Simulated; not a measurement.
# SrGaGeH: relaxation and properties, part 2 of 3

The task, for SrGaGeH: relax cell and atoms, see whether it has a gap, which orbitals make up the states near it and how charge is shared and get the carriers' masses.

DFT r2SCAN, scalar-relativistic, plane waves, PAW.

### Step 3. Full relaxation

File input.yaml:

```yaml
crystal:
  lattice:
    - [4.2221017938, 0.0, 0.0]
    - [-2.1110508969, 3.6564474108, 0.0]
    - [0.0, 0.0, 4.9691]
  atoms:
    - { symbol: Sr, position: [0.0, 0.0, 0.0] }
    - { symbol: Ga, position: [0.6666666667, 0.3333333333, 0.5585] }
    - { symbol: Ge, position: [0.3333333333, 0.6666666667, 0.4402] }
    - { symbol: H, position: [0.6666666667, 0.3333333333, 0.9056] }
basis:
  ecutwfc: 500
kpoints:
  mp_grid: { grid: [9, 9, 6] }
hamiltonian:
  xc: r2scan
scf:
  occupations: { method: gaussian, width: 0.02 }
output:
  forces: true
  stress: true
  eigenvalues: true
relax:
  adjacent_minimum: "off"
  f_tol: 0.005
  max_steps: 80
  cell: { stress_tol: 0.05 }
```

Command:

```bash
$ dft run input.yaml --threads 1 --pin off --max-ram 2560MiB --backend cpu --events-out ev --progress --plain --runs-dir out
```

The log of the run:

```text
Warning: RAYON_NUM_THREADS=1 ignored (pool sized by the plan → 1); use --threads N
Engine: dft, aarch64-unknown-linux-gnu
Pseudopotentials: kind: paw
Pseudopotential: Sr, paw, valence charge 10, recommended cutoff 500 eV (meta_gga), Sr.paw
Pseudopotential: Ga, paw, valence charge 13, recommended cutoff 500 eV (meta_gga), Ga.paw
Pseudopotential: Ge, paw, valence charge 14, recommended cutoff 500 eV (meta_gga), Ge.paw
Pseudopotential: H, paw, valence charge 1, recommended cutoff 500 eV (meta_gga), H.paw
Functional definition: r2SCAN
  parameter k0 = 0.174
  parameter k1 = 0.065
  parameter a1 = 4.9479
  exchange = r2scan_x(k0 = k0, k1 = k1, a1 = a1)
  correlation = r2scan_c
Crystal: 4 atoms, lattice volume = 76.712 Å³
Basis set: ecut = 500 eV, 1921 PW (Γ), exchange–correlation on 128×128×160 points (64 copies of the dense FFT grid, shifted against one another)
Bands: 23, of which v1, the nominal top of the filled ones, is band 19 counted from 1 (18 counted from 0)
Symmetry: 6 space group operations
Space group: P3m1 (ITA 156), of the structure as read, at distance tolerance 4.2e-5 Å
k-points: 62 of 486 (time reversal used)
Non-local potential: Sr, projectors of the file, l = 0: 3, l = 1: 2, l = 2: 2
Non-local potential: Ga, projectors of the file, l = 0: 2, l = 1: 2, l = 2: 3, l = 3: 1
Non-local potential: Ge, projectors of the file, l = 0: 2, l = 1: 2, l = 2: 3, l = 3: 1
Non-local potential: H, projectors of the file, l = 0: 2, l = 1: 1
PAW form: soft (Blöchl's): semilocal exchange-correlation on the pseudo side does not see the compensation charge
PAW frozen core: Sr, regenerated for the run's functional (the file was generated under x = pbe(κ = 0.804, μ = 0.2195149727645171), c = pbe(β = 0.06672455060314922))
PAW frozen core: Ga, regenerated for the run's functional (the file was generated under x = pbe(κ = 0.804, μ = 0.2195149727645171), c = pbe(β = 0.06672455060314922))
PAW frozen core: Ge, regenerated for the run's functional (the file was generated under x = pbe(κ = 0.804, μ = 0.2195149727645171), c = pbe(β = 0.06672455060314922))
PAW one-centre angular grid: Sr, 302 points (default); XC on 160 Gauss nodes
PAW one-centre angular grid: Ga, 590 points (default); XC on 160 Gauss nodes
PAW one-centre angular grid: Ge, 590 points (default); XC on 160 Gauss nodes
PAW one-centre angular grid: H, 302 points (default); XC on 160 Gauss nodes
Initial density: superposition of atomic densities (neutral atoms: chi_scale 0, normalization atom), corrected by the library's trained network
Initial wavefunctions: pseudopotential atomic-orbital guess
Functional: x = r2scan, c = r2scan; τ floored in thin density (d = 2e-4 eV/Å³)
SCF iter   1: F=—  HF=-11666.537173 eV  |F-HF|=—  |Δ(HF+E_count)|=         —  Δρ=7.01e-3  dr2=3.37e-2  dr2_τ=1.10e-2  ethr=1.77e-3  ⟨swp⟩=7.9  Hψ=7845  notcnv=0
preconditioner: auto → Resta (q_TF=auto, 2.427 Å⁻¹)  ε∞=2.8  [insulator: Δε(μ)=0.779 eV  Ē_g=18.756 eV  σ=0.020 eV  W_gap=1.00  n_scr=20 (ndim 8)  ℏωp=25.4 eV  f_vac=0.000  D(μ)=0.00/eV (n_scr^D=0)  ε∞_Penn≈2.8]
SCF iter   2: F=—  HF=-11666.590936 eV  |F-HF|=—  |Δ(HF+E_count)|=   5.38e-2  Δρ=2.71e-3  dr2=6.37e-3  dr2_τ=2.41e-4  ethr=8.88e-5  ⟨swp⟩=3.1  Hψ=3511  notcnv=0
SCF iter   3: F=—  HF=-11666.590452 eV  |F-HF|=—  |Δ(HF+E_count)|=   4.84e-4  Δρ=1.82e-3  dr2=2.36e-3  dr2_τ=8.01e-5  ethr=1.68e-5  ⟨swp⟩=2.2  Hψ=2309  notcnv=0
SCF iter   4: F=—  HF=-11666.590593 eV  |F-HF|=—  |Δ(HF+E_count)|=   1.41e-4  Δρ=3.58e-4  dr2=6.15e-5  dr2_τ=3.59e-6  ethr=6.22e-6  ⟨swp⟩=3.0  Hψ=2728  notcnv=0
SCF iter   5: F=—  HF=-11666.590582 eV  |F-HF|=—  |Δ(HF+E_count)|=   1.14e-5  Δρ=1.51e-4  dr2=1.72e-5  dr2_τ=5.71e-7  ethr=1.62e-7  ⟨swp⟩=2.0  Hψ=2564  notcnv=0
SCF iter   6: F=—  HF=-11666.590585 eV  |F-HF|=—  |Δ(HF+E_count)|=   3.53e-6  Δρ=5.92e-5  dr2=2.65e-6  dr2_τ=1.02e-7  ethr=4.52e-8  ⟨swp⟩=2.8  Hψ=2537  notcnv=0
SCF iter   7: F=—  HF=-11666.590587 eV  |F-HF|=—  |Δ(HF+E_count)|=   1.41e-6  Δρ=1.56e-5  dr2=1.92e-7  dr2_τ=4.27e-9  ethr=6.96e-9  ⟨swp⟩=2.0  Hψ=1726  notcnv=0
SCF iter   8: F=-11666.590587 eV  HF=-11666.590587 eV  |F-HF|=1.26e-9  |Δ(HF+E_count)|=   1.04e-7  Δρ=1.64e-6  dr2=2.25e-9  dr2_τ=2.24e-10  ethr=2.63e-10  ⟨swp⟩=5.8  Hψ=6490  notcnv=0
SCF 1 converged in 8 iterations: F = -11666.590587 eV  dr2 = 2.25e-9
relax step   1: F+E_penalty+E_count = -11666.59058682 eV  Δ(F+E_penalty+E_count) = +0.000e0 eV  max|allowed force component| = 4.881e-2 eV/Å  Δτ_max = 0.0000 Å  P = -0.100 GPa  Ω = 76.712 Å³  (8 SCF iters, dr2 threshold 1.00e-7 eV, accepted)
Crystal: 4 atoms, lattice volume = 76.482 Å³
Initial density: handed on by an earlier stage of this run
Initial wavefunctions: those handed on with the density
iter 1 solved again at ethr=5.59e-5 eV; its pass at ethr=3.10e-3 eV (dr2=2.12e-2 eV) is discarded
SCF iter   1: F=—  HF=-11666.528781 eV  |F-HF|=—  |Δ(HF+E_count)|=         —  Δρ=3.57e-3  dr2=2.14e-2  dr2_τ=1.76e-1  ethr=5.59e-5  ⟨swp⟩=2.1  Hψ=8702  notcnv=0
preconditioner: auto → Resta (q_TF=auto, 2.428 Å⁻¹)  ε∞=2.9  [insulator: Δε(μ)=0.737 eV  Ē_g=18.584 eV  σ=0.020 eV  W_gap=1.00  n_scr=20 (ndim 8)  ℏωp=25.5 eV  f_vac=0.000  D(μ)=0.00/eV (n_scr^D=0)  ε∞_Penn≈2.9]
SCF iter   2: F=—  HF=-11666.581223 eV  |F-HF|=—  |Δ(HF+E_count)|=   5.24e-2  Δρ=1.90e-3  dr2=3.55e-3  dr2_τ=1.84e-4  ethr=5.59e-5  ⟨swp⟩=3.0  Hψ=3087  notcnv=0
SCF iter   3: F=—  HF=-11666.580518 eV  |F-HF|=—  |Δ(HF+E_count)|=   7.06e-4  Δρ=4.52e-4  dr2=1.61e-4  dr2_τ=2.11e-5  ethr=9.34e-6  ⟨swp⟩=2.0  Hψ=2464  notcnv=0
SCF iter   4: F=—  HF=-11666.580564 eV  |F-HF|=—  |Δ(HF+E_count)|=   4.66e-5  Δρ=1.36e-4  dr2=1.29e-5  dr2_τ=8.80e-7  ethr=4.24e-7  ⟨swp⟩=2.0  Hψ=2187  notcnv=0
SCF iter   5: F=—  HF=-11666.580566 eV  |F-HF|=—  |Δ(HF+E_count)|=   1.86e-6  Δρ=6.62e-5  dr2=2.15e-6  dr2_τ=1.44e-7  ethr=3.38e-8  ⟨swp⟩=2.0  Hψ=2103  notcnv=0
SCF iter   6: F=-11666.580566 eV  HF=-11666.580565 eV  |F-HF|=2.06e-7  |Δ(HF+E_count)|=   7.79e-7  Δρ=2.14e-5  dr2=1.91e-7  dr2_τ=1.26e-8  ethr=5.33e-10  ⟨swp⟩=5.6  Hψ=7865  notcnv=0
SCF 2 converged in 6 iterations: F = -11666.580566 eV  dr2 = 1.91e-7
relax step   2: F+E_penalty+E_count = -11666.58056560 eV  Δ(F+E_penalty+E_count) = +1.002e-2 eV  max|allowed force component| = 2.618e-1 eV/Å  Δτ_max = 0.0703 Å  P = +0.248 GPa  Ω = 76.482 Å³  energy of the carried Pulay correction = +6.360e-5 eV  (6 SCF iters, dr2 threshold 2.03e-7 eV, rejected (line search))
Crystal: 4 atoms, lattice volume = 76.798 Å³
Basis set: ecut = 500 eV, 1933 PW (Γ), exchange–correlation on 128×128×160 points (64 copies of the dense FFT grid, shifted against one another)
iter 1 solved again at ethr=3.69e-5 eV; its pass at ethr=3.10e-3 eV (dr2=1.40e-2 eV) is discarded
SCF iter   1: F=—  HF=-11666.551989 eV  |F-HF|=—  |Δ(HF+E_count)|=         —  Δρ=2.93e-3  dr2=1.46e-2  dr2_τ=1.19e-1  ethr=3.69e-5  ⟨swp⟩=2.2  Hψ=8452  notcnv=0
preconditioner: auto → Resta (q_TF=auto, 2.426 Å⁻¹)  ε∞=2.9  [insulator: Δε(μ)=0.927 eV  Ē_g=18.585 eV  σ=0.020 eV  W_gap=1.00  n_scr=20 (ndim 8)  ℏωp=25.4 eV  f_vac=0.000  D(μ)=0.00/eV (n_scr^D=0)  ε∞_Penn≈2.9]
SCF iter   2: F=—  HF=-11666.591892 eV  |F-HF|=—  |Δ(HF+E_count)|=   3.99e-2  Δρ=1.59e-3  dr2=2.45e-3  dr2_τ=1.19e-4  ethr=3.69e-5  ⟨swp⟩=3.0  Hψ=3067  notcnv=0
SCF iter   3: F=—  HF=-11666.591375 eV  |F-HF|=—  |Δ(HF+E_count)|=   5.16e-4  Δρ=3.78e-4  dr2=1.07e-4  dr2_τ=1.15e-5  ethr=6.45e-6  ⟨swp⟩=2.0  Hψ=2475  notcnv=0
SCF iter   4: F=—  HF=-11666.591407 eV  |F-HF|=—  |Δ(HF+E_count)|=   3.20e-5  Δρ=1.24e-4  dr2=1.04e-5  dr2_τ=5.95e-7  ethr=2.83e-7  ⟨swp⟩=2.0  Hψ=2206  notcnv=0
SCF iter   5: F=—  HF=-11666.591406 eV  |F-HF|=—  |Δ(HF+E_count)|=   7.74e-7  Δρ=5.20e-5  dr2=1.34e-6  dr2_τ=1.46e-7  ethr=2.73e-8  ⟨swp⟩=2.0  Hψ=2542  notcnv=0
SCF iter   6: F=—  HF=-11666.591408 eV  |F-HF|=—  |Δ(HF+E_count)|=   1.68e-6  Δρ=1.68e-5  dr2=1.35e-7  dr2_τ=9.42e-9  ethr=3.52e-9  ⟨swp⟩=2.0  Hψ=2040  notcnv=0
SCF iter   7: F=—  HF=-11666.591408 eV  |F-HF|=—  |Δ(HF+E_count)|=   1.69e-7  Δρ=5.14e-6  dr2=1.43e-8  dr2_τ=4.19e-10  ethr=3.55e-10  ⟨swp⟩=2.0  Hψ=2542  notcnv=0
SCF iter   8: F=—  HF=-11666.591408 eV  |F-HF|=—  |Δ(HF+E_count)|=   6.23e-9  Δρ=1.22e-6  dr2=9.53e-10  dr2_τ=4.65e-11  ethr=3.76e-11  ⟨swp⟩=2.0  Hψ=2542  notcnv=0
SCF iter   9: F=—  HF=-11666.591408 eV  |F-HF|=—  |Δ(HF+E_count)|=   1.25e-9  Δρ=3.38e-7  dr2=6.65e-11  dr2_τ=1.08e-11  ethr=2.51e-12  ⟨swp⟩=2.0  Hψ=2232  notcnv=0
SCF iter  10: F=-11666.591408 eV  HF=-11666.591408 eV  |F-HF|=5.46e-12  |Δ(HF+E_count)|=  9.46e-11  Δρ=6.36e-8  dr2=3.71e-12  dr2_τ=7.43e-13  ethr=1.00e-12  ⟨swp⟩=5.0  Hψ=5685  notcnv=0
the search or the solves at the SCF's close seem to have found levels that the self-consistency loop had missed (the run counts 1). By its estimate they hold under 1e-12 electrons; where the run keeps them, the occupations were computed again with them
SCF 3 converged in 10 iterations: F = -11666.591408 eV  dr2 = 3.71e-12
relax step   3: F+E_penalty+E_count = -11666.59140817 eV  Δ(F+E_penalty+E_count) = -8.213e-4 eV  max|allowed force component| = 1.948e-2 eV/Å  Δτ_max = 0.0130 Å  P = -0.062 GPa  Ω = 76.798 Å³  energy of the carried Pulay correction = -2.372e-5 eV  (10 SCF iters, accepted)
Crystal: 4 atoms, lattice volume = 76.731 Å³
iter 1 solved again at ethr=2.47e-8 eV; its pass at ethr=3.10e-3 eV (dr2=9.39e-6 eV) is discarded
SCF iter   1: F=—  HF=-11666.591446 eV  |F-HF|=—  |Δ(HF+E_count)|=         —  Δρ=8.59e-5  dr2=7.26e-6  dr2_τ=2.93e-5  ethr=2.47e-8  ⟨swp⟩=3.0  Hψ=9104  notcnv=0
preconditioner: auto → Resta (q_TF=auto, 2.427 Å⁻¹)  ε∞=2.9  [insulator: Δε(μ)=0.917 eV  Ē_g=18.588 eV  σ=0.020 eV  W_gap=1.00  n_scr=20 (ndim 8)  ℏωp=25.4 eV  f_vac=0.000  D(μ)=0.00/eV (n_scr^D=0)  ε∞_Penn≈2.9]
SCF iter   2: F=—  HF=-11666.591483 eV  |F-HF|=—  |Δ(HF+E_count)|=   3.67e-5  Δρ=4.95e-5  dr2=2.10e-6  dr2_τ=2.98e-8  ethr=1.91e-8  ⟨swp⟩=2.0  Hψ=2604  notcnv=0
SCF iter   3: F=—  HF=-11666.591482 eV  |F-HF|=—  |Δ(HF+E_count)|=   1.12e-7  Δρ=9.52e-6  dr2=7.94e-8  dr2_τ=6.60e-9  ethr=5.52e-9  ⟨swp⟩=2.0  Hψ=1734  notcnv=0
SCF iter   4: F=-11666.591483 eV  HF=-11666.591482 eV  |F-HF|=4.81e-9  |Δ(HF+E_count)|=   5.99e-8  Δρ=3.88e-6  dr2=1.03e-8  dr2_τ=4.93e-10  ethr=8.30e-11  ⟨swp⟩=6.6  Hψ=7082  notcnv=0
SCF 4 converged in 4 iterations: F = -11666.591483 eV  dr2 = 1.03e-8
relax step   4: F+E_penalty+E_count = -11666.59148250 eV  Δ(F+E_penalty+E_count) = -7.433e-5 eV  max|allowed force component| = 1.817e-2 eV/Å  Δτ_max = 0.0012 Å  P = +0.007 GPa  Ω = 76.731 Å³  energy of the carried Pulay correction = -5.081e-6 eV  (4 SCF iters, dr2 threshold 3.16e-8 eV, accepted)
Crystal: 4 atoms, lattice volume = 76.707 Å³
iter 1 solved again at ethr=2.56e-8 eV; its pass at ethr=3.10e-3 eV (dr2=9.74e-6 eV) is discarded
SCF iter   1: F=—  HF=-11666.591477 eV  |F-HF|=—  |Δ(HF+E_count)|=         —  Δρ=1.02e-4  dr2=8.98e-6  dr2_τ=2.04e-5  ethr=2.56e-8  ⟨swp⟩=2.2  Hψ=7867  notcnv=0
preconditioner: auto → Resta (q_TF=auto, 2.427 Å⁻¹)  ε∞=2.9  [insulator: Δε(μ)=0.911 eV  Ē_g=18.589 eV  σ=0.020 eV  W_gap=1.00  n_scr=20 (ndim 8)  ℏωp=25.4 eV  f_vac=0.000  D(μ)=0.00/eV (n_scr^D=0)  ε∞_Penn≈2.9]
SCF iter   2: F=—  HF=-11666.591513 eV  |F-HF|=—  |Δ(HF+E_count)|=   3.58e-5  Δρ=6.86e-5  dr2=3.06e-6  dr2_τ=1.50e-8  ethr=2.36e-8  ⟨swp⟩=2.0  Hψ=2046  notcnv=0
SCF iter   3: F=—  HF=-11666.591512 eV  |F-HF|=—  |Δ(HF+E_count)|=   4.27e-8  Δρ=1.84e-5  dr2=2.29e-7  dr2_τ=6.14e-9  ethr=8.04e-9  ⟨swp⟩=2.0  Hψ=1652  notcnv=0
SCF iter   4: F=—  HF=-11666.591513 eV  |F-HF|=—  |Δ(HF+E_count)|=   6.36e-8  Δρ=4.78e-6  dr2=2.10e-8  dr2_τ=2.71e-10  ethr=6.03e-10  ⟨swp⟩=2.0  Hψ=2046  notcnv=0
SCF iter   5: F=-11666.591513 eV  HF=-11666.591513 eV  |F-HF|=8.03e-9  |Δ(HF+E_count)|=  8.37e-10  Δρ=2.91e-6  dr2=5.12e-9  dr2_τ=7.90e-11  ethr=5.43e-11  ⟨swp⟩=5.0  Hψ=5430  notcnv=0
SCF 5 converged in 5 iterations: F = -11666.591513 eV  dr2 = 5.12e-9
relax step   5: F+E_penalty+E_count = -11666.59151254 eV  Δ(F+E_penalty+E_count) = -3.004e-5 eV  max|allowed force component| = 3.491e-3 eV/Å  Δτ_max = 0.0017 Å  P = +0.012 GPa  Ω = 76.707 Å³  energy of the carried Pulay correction = +1.547e-6 eV  (5 SCF iters, dr2 threshold 2.06e-8 eV, accepted)
Initial wavefunctions: pseudopotential atomic-orbital guess (no wavefunctions were taken with the density)
iter 1 solved again at ethr=6.07e-7 eV; its pass at ethr=3.10e-3 eV (dr2=2.31e-4 eV) is discarded
SCF iter   1: F=—  HF=-11666.591507 eV  |F-HF|=—  |Δ(HF+E_count)|=         —  Δρ=3.46e-5  dr2=2.80e-8  dr2_τ=2.22e-8  ethr=6.07e-7  ⟨swp⟩=3.2  Hψ=12237  notcnv=0
eigensolver tolerance schedule: the retry pair's looser diagonalisation over-reported the residual by 8245.46 of it (diagonalisation noise at an unbounded share of the residual, at the tolerance the schedule requests for it); recorded, not acted on — ethr = c·dr2/N_el stays at c = 1.0e-1
preconditioner: auto → Resta (q_TF=auto, 2.427 Å⁻¹)  ε∞=2.9  [insulator: Δε(μ)=0.911 eV  Ē_g=18.590 eV  σ=0.020 eV  W_gap=1.00  n_scr=20 (ndim 8)  ℏωp=25.4 eV  f_vac=0.000  D(μ)=0.00/eV (n_scr^D=0)  ε∞_Penn≈2.9]
SCF iter   2: F=—  HF=-11666.591513 eV  |F-HF|=—  |Δ(HF+E_count)|=   6.33e-6  Δρ=1.75e-5  dr2=6.48e-9  dr2_τ=6.92e-8  ethr=7.36e-11  ⟨swp⟩=3.6  Hψ=3459  notcnv=0
SCF iter   3: F=—  HF=-11666.591515 eV  |F-HF|=—  |Δ(HF+E_count)|=   2.49e-6  Δρ=3.93e-6  dr2=1.50e-9  dr2_τ=3.24e-9  ethr=1.71e-11  ⟨swp⟩=2.9  Hψ=2659  notcnv=0
SCF iter   4: F=—  HF=-11666.591516 eV  |F-HF|=—  |Δ(HF+E_count)|=   1.05e-7  Δρ=1.75e-6  dr2=6.17e-10  dr2_τ=5.65e-10  ethr=3.95e-12  ⟨swp⟩=2.0  Hψ=2542  notcnv=0
SCF iter   5: F=—  HF=-11666.591516 eV  |F-HF|=—  |Δ(HF+E_count)|=   2.42e-8  Δρ=4.51e-7  dr2=1.34e-10  dr2_τ=1.91e-11  ethr=1.62e-12  ⟨swp⟩=2.0  Hψ=2232  notcnv=0
SCF iter   6: F=-11666.591516 eV  HF=-11666.591516 eV  |F-HF|=2.18e-11  |Δ(HF+E_count)|=  8.73e-10  Δρ=2.31e-7  dr2=2.13e-11  dr2_τ=3.43e-12  ethr=1.00e-12  ⟨swp⟩=5.4  Hψ=5815  notcnv=0
SCF 6 converged in 6 iterations: F = -11666.591516 eV  dr2 = 2.13e-11
relax step   6: F+E_penalty+E_count = -11666.59151562 eV  Δ(F+E_penalty+E_count) = -3.081e-6 eV  max|allowed force component| = 3.492e-3 eV/Å  Δτ_max = 0.0000 Å  P = +0.012 GPa  Ω = 76.707 Å³  stress off target by 3.73e-2 GPa  SCF on the basis re-selected at this cell (its energy is not comparable with the rows above)  (6 SCF iters)
basis re-selected at this cell: Δ(F+E_penalty+E_count) = -3.081e-6 eV, ΔP = -0.000 GPa vs the last step (what re-selecting the basis moved, of the pressure what is left beyond the Pulay correction that the steps carried, after the strain that the cell walked since its last selection, with what the two solves' SCF thresholds leave and, on support functions, any second-order correction that the steps lacked; it is no measure of the basis error at this ecutwfc). This SCF's stress stands 3.73e-2 GPa from its target on what of the cell is left free (relax.cell.stress_tol is 5.00e-2 GPa) and its largest allowed force component is 3.49e-3 eV/Å (relax.f_tol is 5.00e-3 eV/Å): within both
SCF converged after 6 iterations
Free energy (F): -11666.591516 eV
Harris-Foulkes:  -11666.591516 eV  (|F-HF|=2.18e-11)
Internal energy: -11666.591516 eV  (E = F + TS)
E sigma→0 (E₀):  -11666.591516 eV
Fermi energy:    9.004105 eV
--- Per-component energies (eV) ---
  E_band       = -296.999572
  E_kinetic    = 486.897056
  E_local      = -5325.745045  (includes V_loc(G=0)·N_el)
  E_nonlocal   = 1047.771953
  E_hartree    = 2293.603906
  E_xc         = -305.481192
  E_vxc        = -319.463486  (∫ρ·V_xc dr)
  E_paw        = -6752.744132  (= ΣΔE_a)
  E_vpaw       = -790.580882  (= ΣTr[D̂ρ^β])
  E_aug_tail   = -0.000428  (compensation charges beyond the density's cutoff)
  E_vtau       = 16.913263  (kinetic-family band-sum trace: ∫τ·v_τ [+ j·A + Jᵃ·Aᵃ] dr)
  E_ewald      = -3109.008762
  E_core_change = -1.884872  (= ΣΔE_core)
  E_smearing   = -0.000000  (= −TS)
  E_closure    = 0.000000  (closes the sum)
  Σ components = -11666.591516   (vs F -11666.591516, Δ=0.00e0)
--- Forces (eV/Å), atoms counted from 1 ---
  atom   1  Sr    -0.00000000     0.00000000    -0.00293561
  atom   2  Ga     0.00000000    -0.00000000    -0.00132207
  atom   3  Ge    -0.00000000     0.00000000     0.00076387
  atom   4  H     -0.00000000     0.00000000     0.00349157
  max |Σ_I F_I| component: 2.25e-6 eV/Å
--- Stress (GPa, compression-positive) ---
       -0.000550      -0.000000      -0.000000
        0.000000      -0.000550       0.000000
        0.000000       0.000000       0.037343
  P = ⅓ Tr σ = 0.0121 GPa (0.121 kbar)
--- Band table (eV; the first three rows and the last of 62) ---
  k-point 0: bands = ["-28.0621", "-15.7834", "-15.7834", "-15.7177", "-15.7177", "-15.7049", "-9.5635", "-9.3805", "-9.3805", "-6.7947", "-6.7093", "-6.7093", "-6.6687", "-6.6687", "-2.3392", "3.4833", "6.8157", "8.0439", "8.0439", "9.6309", "12.2946", "12.2946", "13.3683"]
  k-point 1: bands = ["-28.0619", "-15.7833", "-15.7833", "-15.7178", "-15.7178", "-15.7048", "-9.5799", "-9.3798", "-9.3798", "-6.7931", "-6.7098", "-6.7098", "-6.6684", "-6.6684", "-2.2161", "3.0478", "7.2369", "8.1427", "8.1427", "9.7407", "11.6839", "11.6839", "12.9142"]
  k-point 2: bands = ["-28.0615", "-15.7833", "-15.7833", "-15.7179", "-15.7179", "-15.7046", "-9.6123", "-9.3784", "-9.3784", "-6.7900", "-6.7106", "-6.7106", "-6.6681", "-6.6681", "-1.9377", "2.3061", "8.0256", "8.3775", "8.3775", "9.7740", "11.0140", "11.0140", "12.2303"]
  k-point 61: bands = ["-28.0458", "-15.7822", "-15.7819", "-15.7194", "-15.7182", "-15.7013", "-9.5606", "-9.5465", "-9.5236", "-6.7563", "-6.7295", "-6.6958", "-6.6684", "-6.6601", "0.2986", "1.1145", "4.2603", "5.3335", "7.2061", "11.4602", "13.0355", "13.3297", "14.0206"]
--- Relaxed structure (5 steps of the walk, 4 accepted, 1 SCFs on fresh bases) ---
  F+E_penalty+E_count = -11666.59151562 eV   max|allowed force component| = 3.492e-3 eV/Å   (the final SCF, on the basis selected at the relaxed cell)
  cell:  # Å, volume = 76.7068 Å³
    - [4.213149475174971, 0.0, 3.8274593927106896e-34]
    - [-2.1065747375874855, 3.6486944754426, -4.123514407049223e-34]
    - [4.504635226046304e-34, -3.0030901506975356e-34, 4.989874887309195]
  atoms:
    - { symbol: Sr, position: [-3.238150488543893e-17, -1.8503717076008887e-17, 0.0024425028495081384] }
    - { symbol: Ga, position: [0.6666666666666667, 0.33333333333333337, 0.5576381770852995] }
    - { symbol: Ge, position: [0.33333333333333337, 0.6666666666666669, 0.4401874381160311] }
    - { symbol: H, position: [0.6666666666666667, 0.33333333333333337, 0.9040318819491612] }
```

Wall time 2.9 min (1 thread of Arm Neoverse V2, shared host); peak memory 0.57 GiB.

Relaxation path:

| step | energy from step 1 (eV/cell) | largest force component (eV/Å) | pressure (GPa) | volume (Å³) |
| --- | --- | --- | --- | --- |
| 1 | 0.0000 | 0.0488 | -0.10 | 76.71 |
| 2 | 0.0100 | 0.2618 | 0.25 | 76.48 |
| 3 | -0.0008 | 0.0195 | -0.06 | 76.80 |
| 4 | -0.0009 | 0.0182 | 0.01 | 76.73 |
| 5 | -0.0009 | 0.0035 | 0.01 | 76.71 |
| 6 | -0.0009 | 0.0035 | 0.01 | 76.71 |

Step 1 is the start. Step 6 repeats the geometry before it on a plane-wave basis chosen anew for that cell, so its energy need not be comparable with the rows above. Step 2 was tried and not accepted.

|  | before | after | change |
| --- | --- | --- | --- |
| a (Å) | 4.222 | 4.213 | -0.2 % |
| b (Å) | 4.222 | 4.213 | -0.2 % |
| c (Å) | 4.969 | 4.990 | +0.4 % |
| volume (Å³/atom) | 19.18 | 19.18 | 0.0 % |
| shortest distance (Å) | 1.725 | 1.728 | +0.2 % |
| space group (0.01 Å) | P3m1 | P3m1 | same |

Forces and stress were held to the start's 6 operations: a distortion of lower symmetry was not tested.

### Step 4. Changing settings: occupations.method tetrahedron_uncorrected, width left out

File input.yaml:

```yaml
crystal:
  lattice:
    - [4.2131494752, 0.0, 0.0]
    - [-2.1065747376, 3.6486944754, 0.0]
    - [0.0, 0.0, 4.9898748873]
  atoms:
    - { symbol: Sr, position: [0.0, 0.0, 0.0024425028] }
    - { symbol: Ga, position: [0.6666666667, 0.3333333333, 0.5576381771] }
    - { symbol: Ge, position: [0.3333333333, 0.6666666667, 0.4401874381] }
    - { symbol: H, position: [0.6666666667, 0.3333333333, 0.9040318819] }
basis:
  ecutwfc: 500
kpoints:
  mp_grid: { grid: [9, 9, 6] }
hamiltonian:
  xc: r2scan
scf:
  occupations: { method: tetrahedron_uncorrected }
output:
  forces: true
  eigenvalues: true
  stress: true
```

Command:

```bash
$ dft run input.yaml --threads 1 --pin off --max-ram 2560MiB --backend cpu --events-out ev --progress --plain --runs-dir out
```

The log of the run (excerpt; [...] marks lines left out):

```text
Warning: RAYON_NUM_THREADS=1 ignored (pool sized by the plan → 1); use --threads N
[...]
[... 4 set-up lines as earlier in the session ...]
[...]
  atom   1  Sr     0.00000000    -0.00000000    -0.00292341
  atom   2  Ga     0.00000000     0.00000000    -0.00131534
  atom   3  Ge     0.00000000    -0.00000000     0.00075879
  atom   4  H      0.00000000    -0.00000000     0.00349389
[...]
--- Stress (GPa, compression-positive) ---
       -0.000580      -0.000000      -0.000000
        0.000000      -0.000580      -0.000000
       -0.000000      -0.000000       0.037340
  P = ⅓ Tr σ = 0.0121 GPa (0.121 kbar)
--- Band table (eV; the first three rows and the last of 62) ---
[... band rows left out ...]
[...]
```

Wall time 27 s (1 thread of Arm Neoverse V2, shared host); peak memory 0.54 GiB.

```csv
run,ending,energy change,pressure (GPa),gap (eV),force (eV/Å),cycles,time
step 3,converged,0,0.0,0.91,0.00,-,2.9 min
variant,converged,0.0 meV/atom (σ→0),0.0,0.91,0.00,8,27 s
```

The changed input (smearing) leaves the energy the same to the digits printed.

[end of part 2 of 3]
